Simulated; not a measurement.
NaCl: stiffness from a series of strains

```xyz
2
Lattice="2.8600 0.0000 0.0000 0.0000 2.8600 0.0000 0.0000 0.0000 2.8600" Properties=species:S:1:pos:R:3 pbc="T T T"
Na    0.0000    0.0000    0.0000
Cl    1.4300    1.4300    1.4300
```

Atom numbers follow the list: Na1, Cl2.

The conventional cell has a = 2.860 Å, b = 2.860 Å, c = 2.860 Å, α = 90.00°, β = 90.00°, γ = 90.00°. Na (atom 1) has 8 Cl at 2.48 Å as nearest neighbours. Around Cl (atom 2) lie 8 Na at 2.48 Å.

The cell comes from COD entry 2104025, which wasn't checked; take it as a given geometry.

Computed with an electronic-structure code, DFT, PBEsol, all-electron LAPW, scalar-relativistic.

Sampling and basis: a Γ-centred 9×9×9 k mesh, Fermi–Dirac smearing of 0.03 eV, basis error target 0.5 meV/atom, no spin polarisation.

The strain is applied along the Cartesian axes of the cell as listed (the other components stay zero). Fractional coordinates are held (clamped ions).

σ is the change of stress from the unstrained cell, whose pressure is 59.4 GPa (positive in compression); in σ tension is positive, so slopes are stress–strain coefficients at that pressure.

Only quantities that a quadratic follows smoothly over the whole series are listed; rougher ones are left out.

| εzz | σzz (GPa) | σxx (GPa) |
| --- | --- | --- |
| -0.0200 | -8.81 | -3.28 |
| 0.0000 | 0.00 | 0.00 |
| 0.0100 | 4.02 | 1.55 |
| 0.0200 | 7.81 | 3.03 |

Q: Fit the series and read off the stiffness at zero strain.

A: Least-squares fits y = p0 + p1 x + p2 x² to the rows give σzz (GPa): p1 = 415, p2 = -1200; σxx (GPa): p1 = 158, p2 = -320. So C11 = 415 GPa and C12 = 158 GPa, which gives B = (C11 + 2 C12)/3 = 244 GPa.

Q: One run, at εzz = -0.0100, is withheld. Predict its row.

A: The fits give -4.28, -1.61; the run gave -4.27, -1.61.

Timing: 5 timed runs behind this (inputs of 2 atoms) needed 6.7 to 8.2 s of wall time each (median 8.2 s), on one thread of Arm Neoverse V2 or Intel Xeon Platinum 8488C (Sapphire Rapids). Launch command: `dft run input.yaml --threads 1 --pin off --max-ram 3072MiB --backend cpu --events-out ev --progress --plain --runs-dir out`. The hosts were shared, and the program was a development build.
